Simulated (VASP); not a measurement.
A run of VASP 6.6.1 is set up as follows.

File INCAR:

```
  PREC = Accurate
  ENCUT = 520
  EDIFF = 1E-6
  ISMEAR = 0
  SIGMA = 0.15
  LREAL = F
  LASPH = T
  NELM = 100
  ALGO = Fast
  ISIF = 2
  LWAVE = F
  LCHARG = F
  NBANDS = 16
```

The input KPOINTS:

```
Automatic mesh
0
Gamma
  16 16 16
```

Contents of POSCAR:

```
SiRu
1.0
    2.9161240700      0.0000000000      0.0000000000
    0.0000000000      2.9161240700      0.0000000000
    0.0000000000      0.0000000000      3.0619302735
Si Ru
1 1
Direct
    0.5000000000      0.5000000000      0.5000000000
    0.0000000000      0.0000000000      0.0000000000
```

Potentials or basis: VASP PAW LDA potentials, release 64 (Si, Ru_pv).

Command:

```console
$ cat potpaw_LDA.64/Si/POTCAR potpaw_LDA.64/Ru_pv/POTCAR > POTCAR
$ mpirun -np 1 vasp_std > vasp.out
```

Task: What does it give for the band gap on the k mesh?

Result: None (metal or under the smearing width).

Task: Estimate the pressure.

Result: -16.6 GPa.

Stress tensor (GPa, compression positive):
```
-11.45   0.00   0.00
  0.00 -11.45   0.00
  0.00   0.00 -26.85
```

Caveat: so large a pressure means that the cell lies far from this level's equilibrium, or that cutoff or potentials fall short.

The LDA single point behind this (2 atoms in its input) took 37 s (wall time) on one MPI rank of Intel Xeon 6975P-C (Granite Rapids). The host was shared with other jobs.
